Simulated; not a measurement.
SrCo2As2: the effect of fixed moment

The system is SrCo2As2.

```
CELL_PARAMETERS angstrom
-1.99076 1.99076 5.72436
1.99076 -1.99076 5.72436
1.99076 1.99076 -5.72436
ATOMIC_POSITIONS crystal
Sr 0.00000 0.00000 0.00000
As 0.64865 0.64865 0.00000
As 0.35135 0.35135 0.00000
Co 0.25000 0.75000 0.50000
Co 0.75000 0.25000 0.50000
```

The cell is a database's computed one.

Alike in all runs:

| Quantity | Value |
| --- | --- |
| Program | unnamed code |
| Task | single point |
| Functional | PBE |
| Potentials or basis | built-in PAW |
| Cutoff | 420 eV (not typed: the program's choice for these potentials) |
| k mesh | 8 × 8 × 8 |
| Occupations | fermi-dirac, width 0.05 eV |

```csv
fixed moment,spin,starting moments,energy over the lowest run (meV/atom),pressure (GPa),largest force (eV/Å)
0,"collinear spin, program default start",-,17.5,1.8,0.58
1,"collinear spin, ferromagnetic start","[0.0, 0.0, 0.0, 0.5, 0.5] μB",0.0,2.1,0.57
2,"collinear spin, ferromagnetic start","[0.0, 0.0, 0.0, 1.0, 1.0] μB",16.6,2.8,0.51
3,"collinear spin, ferromagnetic start","[0.0, 0.0, 0.0, 1.5, 1.5] μB",80.9,4.4,0.82
4,"collinear spin, ferromagnetic start","[0.0, 0.0, 0.0, 2.0, 2.0] μB",?,?,?
5,"collinear spin, ferromagnetic start","[0.0, 0.0, 0.0, 2.5, 2.5] μB",324.1,9.6,1.77
6,"collinear spin, ferromagnetic start","[0.0, 0.0, 0.0, 3.0, 3.0] μB",546.0,13.1,2.22
8,"collinear spin, ferromagnetic start","[0.0, 0.0, 0.0, 4.0, 4.0] μB",1321.9,20.5,2.57
```

Problem. What does the run with fixed moment 4 give?

Solution. Energy over the lowest run 179.5 meV/atom; pressure 6.6 GPa; largest force 1.28 eV/Å.

Worked out: A parabola through the other rows of the energy over the lowest run, of slope 154 meV/atom per unit of fixed moment there, gives 165.5 meV/atom, against the run's 179.5. A parabola through the other rows of the pressure, of slope 2.39 GPa per unit of fixed moment there, gives 6.8 GPa, against the run's 6.6. A parabola through the other rows of the largest force, of slope 0.293 eV/Å per unit of fixed moment there, gives 1.28 eV/Å, against the run's 1.28.

Caveats: the total moment is fixed, so each spin has its own Fermi level; the thresholds are loose for stress; forces of over 1 eV/Å show positions far from the minimum, so gaps and moduli don't describe the material at rest (some runs).

Run times: 8 timed runs behind this (PBE single point; inputs of 5 atoms) needed 18 to 35 s of wall time each (median 28 s), on 2 threads of Arm Neoverse V2. Launch command: `dft run input.yaml --threads 2 --pin off --max-ram 5632MiB --backend cpu --events-out ev --progress --plain --runs-dir out`. The hosts were shared with other jobs. The program was a development build.
